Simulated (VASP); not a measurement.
# CuO (P4/mmm) in VASP: further runs

One crystal, CuO, is run at these levels: r2SCAN, revTPSS; tasks: relaxation of cell and atoms.

Everything below comes from runs of VASP 6.6.1. Logs are shortened: lines on timing, memory, paths and dates and some standing lists are left out, and cuts for length are marked.

### 1 The structure

It takes space group P4/mmm (No. 123, tetragonal). Conventional cell: a = 4.161 Å, b = 4.161 Å, c = 3.888 Å, α = 90.00°, β = 90.00°, γ = 90.00°. Cu (site symmetry mmm) has 4 O at 1.94 to 2.08 Å as nearest neighbours. Around Cu (site symmetry 4/mmm) lie 6 O at 1.94 to 2.08 Å. O (site symmetry 4/mmm) has 6 Cu at 1.94 to 2.08 Å as nearest neighbours. Around O (site symmetry mmm) lie 4 Cu at 1.94 to 2.08 Å.

Measurements of this composition are mostly on another form, of space group No. 15.

### 2 Relaxation of cell and atoms, r2SCAN

Contents of INCAR:

```
PREC = Accurate ; ENCUT = 600
EDIFF = 1E-6 ; ISMEAR = 0
SIGMA = 0.05 ; LREAL = F
LASPH = T ; NELM = 100
ALGO = Normal ; ISIF = 3
LWAVE = F ; LCHARG = F
METAGGA = R2SCAN ; LMIXTAU = T
IBRION = 2 ; NSW = 40
EDIFFG = -0.02
```

Contents of KPOINTS:

```
Automatic mesh
0
Gamma
  7 7 7
```

Contents of POSCAR:

```
CuO
1.0
    4.1609370000      0.0000000000      0.0000000000
    0.0000000000      4.1609370000      0.0000000000
    0.0000000000      0.0000000000      3.8876430000
Cu O
3 3
Direct
    0.5000000000      0.0000000000      0.5000000000
    0.0000000000      0.5000000000      0.5000000000
    0.0000000000      0.0000000000      0.0000000000
    0.0000000000      0.0000000000      0.5000000000
    0.5000000000      0.0000000000      0.0000000000
    0.0000000000      0.5000000000      0.0000000000
```

Potentials or basis: VASP PAW PBE potentials, release 64 (Cu, O).

Command:

```sh
$ cat potpaw_PBE.64/Cu/POTCAR potpaw_PBE.64/O/POTCAR > POTCAR
$ mpirun -np 1 vasp_std > vasp.out
```

OUTCAR:

```text
PREC = Accurate
   ENCUT = 600
   EDIFF = 1E-6
   ISMEAR = 0
   LREAL = F
   LASPH = T
   NELM = 100
   ISIF = 3
   METAGGA = R2SCAN
   IBRION = 2
   NSW = 40
   EDIFFG = -0.02

 ion  position               nearest neighbor table
   1  0.500  0.000  0.500-   5 1.94   5 1.94   4 2.08   4 2.08
   2  0.000  0.500  0.500-   6 1.94   6 1.94   4 2.08   4 2.08
   3  0.000  0.000  0.000-   4 1.94   4 1.94   6 2.08   5 2.08   6 2.08   5 2.08
   4  0.000  0.000  0.500-   3 1.94   3 1.94   1 2.08   2 2.08   2 2.08   1 2.08
   5  0.500  0.000  0.000-   1 1.94   1 1.94   3 2.08   3 2.08
   6  0.000  0.500  0.000-   2 1.94   2 1.94   3 2.08   3 2.08

  LATTYP: Found a simple tetragonal cell.
 ALAT       =     4.1609370000
 C/A-ratio  =     0.9343191209

  Lattice vectors:

 A1 = (   4.1609370000,   0.0000000000,   0.0000000000)
 A2 = (   0.0000000000,   4.1609370000,   0.0000000000)
 A3 = (   0.0000000000,   0.0000000000,   3.8876430000)

Analysis of symmetry for initial positions (statically):
=====================================================================
 Subroutine PRICEL returns:
 Original cell was already a primitive cell.

 Routine SETGRP: Setting up the symmetry group for a
 simple tetragonal supercell.

 Subroutine GETGRP returns: Found 16 space group operations
 (whereof 16 operations were pure point group operations)
 out of a pool of 16 trial point group operations.

The static configuration has the point symmetry D_4h.

Analysis of symmetry for dynamics (positions and initial velocities):
=====================================================================
 Subroutine PRICEL returns:
 Original cell was already a primitive cell.

 Routine SETGRP: Setting up the symmetry group for a
 simple tetragonal supercell.

 Subroutine GETGRP returns: Found 16 space group operations
 (whereof 16 operations were pure point group operations)
 out of a pool of 16 trial point group operations.

The dynamic configuration has the point symmetry D_4h.

 Subroutine INISYM returns: Found 16 space group operations
 (whereof 16 operations are pure point group operations),
 and found     1 'primitive' translations

----------------------------------------------------------------------------------------

                                     Primitive cell

  volume of cell :      67.3083

  direct lattice vectors                    reciprocal lattice vectors
     4.160937000  0.000000000  0.000000000     0.240330483  0.000000000  0.000000000
     0.000000000  4.160937000  0.000000000     0.000000000  0.240330483  0.000000000
     0.000000000  0.000000000  3.887643000     0.000000000  0.000000000  0.257225265

  length of vectors
     4.160937000  4.160937000  3.887643000     0.240330483  0.240330483  0.257225265

  position of ions in fractional coordinates (direct lattice)
     0.500000000  0.000000000  0.500000000
     0.000000000  0.500000000  0.500000000
     0.000000000  0.000000000  0.000000000
     0.000000000  0.000000000  0.500000000
     0.500000000  0.000000000  0.000000000
     0.000000000  0.500000000  0.000000000

  ion indices of the primitive-cell ions
   primitive index   ion index
                 1           1
                 2           2
                 3           3
                 4           4
                 5           5
                 6           6

----------------------------------------------------------------------------------------

 KPOINTS: Automatic mesh

Automatic generation of k-mesh.
 Grid dimensions read from file:
 generate k-points for:    7    7    7

 Generating k-lattice:

  Cartesian coordinates                     Fractional coordinates (reciprocal lattice)
     0.034332926  0.000000000  0.000000000     0.142857143  0.000000000  0.000000000
     0.000000000  0.034332926  0.000000000     0.000000000  0.142857143  0.000000000
     0.000000000  0.000000000  0.036746466     0.000000000  0.000000000  0.142857143

  Length of vectors
     0.034332926  0.034332926  0.036746466

  Shift w.r.t. Gamma in fractional coordinates (k-lattice)
     0.000000000  0.000000000  0.000000000

 Subroutine IBZKPT returns following result:
 ===========================================

 Found     40 irreducible k-points:

 Following reciprocal coordinates:
            Coordinates               Weight
  0.000000  0.000000  0.000000      1.000000
  0.142857  0.000000  0.000000      4.000000
  0.285714  0.000000  0.000000      4.000000
  0.428571  0.000000  0.000000      4.000000
  0.142857  0.142857  0.000000      4.000000
  0.285714  0.142857  0.000000      8.000000
[... 16 lines left out ...]
  0.285714  0.000000  0.285714      8.000000
  0.428571  0.000000  0.285714      8.000000
 [... further k-points ...]
   k-points           NKPTS =     40   k-points in BZ     NKDIM =     40   number of bands    NBANDS=     30
   number of dos      NEDOS =    301   number of ions     NIONS =      6
   total plane-waves  NPLWV =  41472
   dimension x,y,z NGX =    36 NGY =   36 NGZ =   32
   dimension x,y,z NGXF=    72 NGYF=   72 NGZF=   64
   ions per type =               3   3
   NGX,Y,Z   is equivalent  to a cutoff of  14.38, 14.38, 13.68 a.u.
   NGXF,Y,Z  is equivalent  to a cutoff of  28.77, 28.77, 27.37 a.u.
 SYSTEM =  unknown system
   PREC   = accura    normal or accurate (medium, high low for compatibility)
   ISTART =      0    job   : 0-new  1-cont  2-samecut
   ICHARG =      2    charge: 1-file 2-atom 10-const
   ISPIN  =      1    spin polarized calculation?
   LNONCOLLINEAR =      F non collinear calculations
   LSORBIT =      F    spin-orbit coupling
   LASPH  =      T    aspherical Exc in radial PAW
   ENCUT  =  600.0 eV  44.10 Ry    6.64 a.u.   8.31  8.31  7.76*2*pi/ulx,y,z
   NELM   =    100;   NELMIN=  2; NELMDL= -5     # of ELM steps
   EDIFF  = 0.1E-05   stopping-criterion for ELM
   LREAL  =      F    real-space projection
   EDIFFG = -.2E-01   stopping-criterion for IOM
   NSW    =     40    number of steps for IOM
   IBRION =      2    ionic relax: 0-MD 1-quasi-New 2-CG
   NFREE  =      1    steps in history (QN), initial steepest desc. (CG)
   ISIF   =      3    stress and relaxation
   ISYM   =      2    0-nonsym 1-usesym 2-fastsym
   POTIM  = 0.5000    time-step for ionic-motion
   TEBEG  =    0.0;   TEEND  =   0.0 temperature during run
   PSTRESS=    0.0 pullay stress
   NELECT =      51.0000    total number of electrons
   NUPDOWN=      -1.0000    fix difference up-down
   EMIN   =  10.00;   EMAX   =-10.00  energy-range for DOS
   EFERMI =   0.00;   METHOD = LEGACY
   ISMEAR =     0;   SIGMA  =   0.05  broadening in eV -4-tet -1-fermi 0-gaus
   EFERMI_NEDOS =   21; number of points for ismear=-14 and -15
   IALGO  =     38    algorithm
   IMIX   =      4    mixing-type and parameters
     AMIX     =   0.40;   BMIX     =  1.00
     AMIX_MAG =   1.60;   BMIX_MAG =  1.00
  volume/ion in A,a.u.               =      11.22        75.70
  Fermi-wavevector in a.u.,A,eV,Ry     =   1.492481  2.820379 30.306951  2.227498
  Thomas-Fermi vector in A             =   2.605003
   LORBIT       =      0    0 simple, 1 ext, 2 COOP (PROOUT), +10 PAW based schemes
   METAGGA = R2SCAN    functional components
   LHFCALC =     F    Hartree Fock is set to
   AEXX    =    0.0000 exact exchange contribution
   IVDW    =     0    specifies the selected vdW correction
   LEPSILON=     F    determine dielectric tensor
   LRPA    =     F    only Hartree local field effects (RPA)
 conjugate gradient relaxation of ions
 non-spin polarized calculation
 Gauss-broadening in eV      SIGMA  =   0.05
  energy-cutoff  :      600.00
  volume of cell :       67.31
 maximum number of plane-waves:      2268
 NGX is ok and might be reduce to    36
   NGX = 17   NGY = 17   NGZ = 15

--------------------------------------- Ionic step        1  -------------------------------------------

 number of electron      51.0000019 magnetization

 Free energy of the ion-electron system (eV)
  ---------------------------------------------------
  ext. energy  EPLUGINS =         0.00000000
  ---------------------------------------------------
  free energy    TOTEN  =       -53.09594392 eV

  energy without entropy =      -53.09182385  energy(sigma->0) =      -53.09388389

------------------------ aborting loop because EDIFF is reached ----------------------------------------

  FORCE on cell =-STRESS in cart. coord.  units (eV):
  Direction    XX          YY          ZZ          XY          YZ          ZX
  --------------------------------------------------------------------------------------
  -------------------------------------------------------------------------------------
  Total       -1.3757978     -1.3757978     -2.3650958      0.0000000     -0.0000000      0.0000000
  in kB      -32.7488874    -32.7488874    -56.2977019      0.0000000     -0.0000000      0.0000000
  external PRESSURE =     -40.5984922 kB  Pullay stress =       0.0000000 kB
[... 185 lines left out ...]
  energy  without entropy=      -53.1147348474  energy(sigma->0) =      -53.11685945

--------------------------------------- Ionic step        6  -------------------------------------------

 number of electron      50.9999985 magnetization

 Free energy of the ion-electron system (eV)
  ---------------------------------------------------
  ext. energy  EPLUGINS =         0.00000000
  ---------------------------------------------------
  free energy    TOTEN  =       -53.11941616 eV

  energy without entropy =      -53.11510097  energy(sigma->0) =      -53.11725857

 E-fermi :   4.1772     XC(G=0): -12.0077

 val. band max:        4.1771510018   @ k =   0.4286   0.4286   0.4286
 cond. band min:       4.2019321199   @ k =   0.4286   0.2857   0.2857
 fundamental gap:      0.0247811181
 Fermi energy:         4.1771626748

 k-point     1 :       0.0000    0.0000    0.0000
  band No.  band energies     occupation
      1     -16.9690      2.00000
      2     -14.8279      2.00000
      3     -14.3614      2.00000
      4      -2.0852      2.00000
      5      -1.9335      2.00000
      6      -1.9335      2.00000
[... 781 lines left out ...]
     29      10.3692      0.00000
     30      12.6882      0.00000

 [... further k-points ...]

------------------------ aborting loop because EDIFF is reached ----------------------------------------

  FORCE on cell =-STRESS in cart. coord.  units (eV):
  Direction    XX          YY          ZZ          XY          YZ          ZX
  --------------------------------------------------------------------------------------
  -------------------------------------------------------------------------------------
  Total       -0.0985608     -0.0985608      0.0008520      0.0000000      0.0000000      0.0000000
  in kB       -2.4098408     -2.4098408      0.0208315      0.0000000      0.0000000      0.0000000
  external PRESSURE =      -1.5996167 kB  Pullay stress =       0.0000000 kB
[... 21 lines left out ...]
  FREE ENERGIE OF THE ION-ELECTRON SYSTEM (eV)
  ---------------------------------------------------
  free  energy   TOTEN  =       -53.1194161588 eV

  energy  without entropy=      -53.1151009749  energy(sigma->0) =      -53.11725857

 reached required accuracy - stopping structural energy minimisation
```

Run time: 15 min. Hardware: 1 thread of Intel Xeon 6975P-C (Granite Rapids), shared host; peak memory 0.26 GiB.

Results:

```
Free energy                            : -53.1194 eV
Relaxed volume                         : 10.92 Å³/atom
Relaxed cell                           : a = 4.122 Å, b = 4.122 Å, c = 3.858 Å, α = 90.00°, β = 90.00°, γ = 90.00°
Space group after relaxing (to 0.05 Å) : P4/mmm (No. 123)
Energy gained by relaxing              : 3.9 meV/atom
Ionic steps                            : 6
Pressure after relaxing                : -0.2 GPa
Band gap on the k mesh                 : none (metal or under the smearing width)
```

The path:
| step | energy change (eV) | largest force (eV/Å) | pressure (GPa) | volume (Å³) |
| --- | --- | --- | --- | --- |
| 1 | 0.0000 | 0.0000 | -4.06 | 67.31 |
| 2 | -0.0085 | 0.0000 | 3.20 | 64.58 |
| 3 | -0.0220 | 0.0000 | -0.10 | 65.75 |
| 4 | -0.0220 | 0.0000 | -0.24 | 65.78 |
| 5 | -0.0230 | 0.0000 | -0.10 | 65.64 |
| 6 | -0.0235 | 0.0000 | -0.16 | 65.53 |

Final structure:
```cif
data_structure
_symmetry_space_group_name_H-M 'P 1'
_symmetry_Int_Tables_number 1
_cell_length_a 4.1215
_cell_length_b 4.1215
_cell_length_c 3.8576
_cell_angle_alpha 90.000
_cell_angle_beta 90.000
_cell_angle_gamma 90.000
_cell_volume 65.53
loop_
_atom_site_label
_atom_site_type_symbol
_atom_site_fract_x
_atom_site_fract_y
_atom_site_fract_z
_atom_site_occupancy
Cu1 Cu 0.50000 0.00000 0.50000 1
Cu2 Cu 0.00000 0.50000 0.50000 1
Cu3 Cu 0.00000 0.00000 0.00000 1
O1 O 0.00000 0.00000 0.50000 1
O2 O 0.50000 0.00000 0.00000 1
O3 O 0.00000 0.50000 0.00000 1
```

Levels at points of the mesh, in eV from the Fermi level:
```tsv
k point	band 23	band 24	band 25	band 26	band 27	band 28	band 29	band 30
(0.00, 0.00, 0.00)	-1.68	-1.64	-1.64	-1.47	-1.37	1.74	6.94	8.46
```

Caveat: the PAW data sets were made with another functional, which shifts forces and pressure a little; an odd number of electrons without spin polarisation forces a metal; a magnetic or distorted state may lie lower; the run has no spin polarisation; semilocal functionals often make such compounds metallic where correlation or magnetic order opens a gap, which also shifts bond lengths.

### 3 Relaxation of cell and atoms, revTPSS

Contents of INCAR:

```
ALGO = Normal
EDIFF = 1E-6
EDIFFG = -0.005
ENCUT = 600
IBRION = 2
ISIF = 3
ISMEAR = 0
LASPH = True
LCHARG = False
LMIXTAU = True
LREAL = False
LWAVE = False
METAGGA = RTPSS
NELM = 100
NSW = 40
PREC = Accurate
SIGMA = 0.05
```

Contents of KPOINTS:

```
k-points
0
Gamma
  7 7 7
```

POSCAR is that of step 2.

Potentials or basis: VASP PAW PBE potentials, release 64 (Cu, O).

Command:

```sh
$ cat potpaw_PBE.64/Cu/POTCAR potpaw_PBE.64/O/POTCAR > POTCAR
$ mpirun -np 1 vasp_std > vasp.out
```

Run time: 13 min. Hardware: 1 thread of Intel Xeon 6975P-C (Granite Rapids), shared host; peak memory 0.26 GiB.

Results (log left out):

- Free energy: -18.7180 eV
- Relaxed volume: 11.03 Å³/atom
- Relaxed cell: a = 4.111 Å, b = 4.111 Å, c = 3.915 Å, α = 90.00°, β = 90.00°, γ = 90.00°
- Space group after relaxing (to 0.05 Å): P4/mmm (No. 123)
- Energy gained by relaxing: 1.8 meV/atom
- Ionic steps: 6
- Pressure after relaxing: 0.0 GPa
- Band gap on the k mesh: none (metal or under the smearing width)

Step by step:
```csv
step,energy change (eV),largest force (eV/Å),pressure (GPa),volume (Å³)
1,0.0000,0.0000,-1.34,67.31
2,-0.0075,0.0000,0.22,66.40
3,-0.0079,0.0000,1.07,65.94
4,-0.0080,0.0000,0.80,66.11
5,-0.0104,0.0000,-0.25,66.16
6,-0.0106,0.0000,0.00,66.15
```

Final structure:
```
CELL_PARAMETERS angstrom
4.11066 0.00000 0.00000
0.00000 4.11066 0.00000
0.00000 0.00000 3.91492
ATOMIC_POSITIONS crystal
Cu 0.50000 0.00000 0.50000
Cu 0.00000 0.50000 0.50000
Cu 0.00000 0.00000 0.00000
O 0.00000 0.00000 0.50000
O 0.50000 0.00000 0.00000
O 0.00000 0.50000 0.00000
```

Levels at points of the mesh, in eV from the Fermi level:
| k point | band 23 | band 24 | band 25 | band 26 | band 27 | band 28 | band 29 | band 30 |
| --- | --- | --- | --- | --- | --- | --- | --- | --- |
| (0.00, 0.00, 0.00) | -1.52 | -1.45 | -1.45 | -1.44 | -1.35 | 1.25 | 6.38 | 7.96 |

Caveat: the PAW data sets were made with another functional, which shifts forces and pressure a little; an odd number of electrons without spin polarisation forces a metal; a magnetic or distorted state may lie lower; the run has no spin polarisation; semilocal functionals often make such compounds metallic where correlation or magnetic order opens a gap, which also shifts bond lengths.

### 4 For comparison

An earlier run on the cell as given: functional PBE; potentials or basis VASP PAW PBE potentials, release 64 (Cu, O); cutoff 520 eV; k mesh 7 × 7 × 7; occupations fermi-dirac, width 0.05 eV; no spin polarisation.

- Pressure: 2.3 GPa
- Band gap on the k mesh: none (metal or under the smearing width)

### 5 Overview

| task | level | cell | cutoff (eV) | smearing | gap on the mesh (eV) | pressure (GPa) | relaxed volume (Å³/atom) |
| --- | --- | --- | --- | --- | --- | --- | --- |
| relaxation of cell and atoms | r2SCAN | relaxed | 600 | gaussian 0.05 eV | none | -0.2 | 10.92 |
| relaxation of cell and atoms | revTPSS | relaxed | 600 | gaussian 0.05 eV | none | 0.0 | 11.03 |
| single point | PBE | as given | 520 | fermi-dirac 0.05 eV | none | 2.3 | - |

Alike in all rows: potentials or basis VASP PAW PBE potentials, release 64 (Cu, O); no spin polarisation; k mesh 7 × 7 × 7.

Caveats: an odd number of electrons without spin polarisation forces a metal; a magnetic or distorted state may lie lower; the run has no spin polarisation; semilocal functionals often make such compounds metallic where correlation or magnetic order opens a gap, which also shifts bond lengths; the PAW data sets were made with another functional, which shifts forces and pressure a little (some runs).

Total energies depend on the potentials used, so only differences within one code and one set of settings carry meaning.
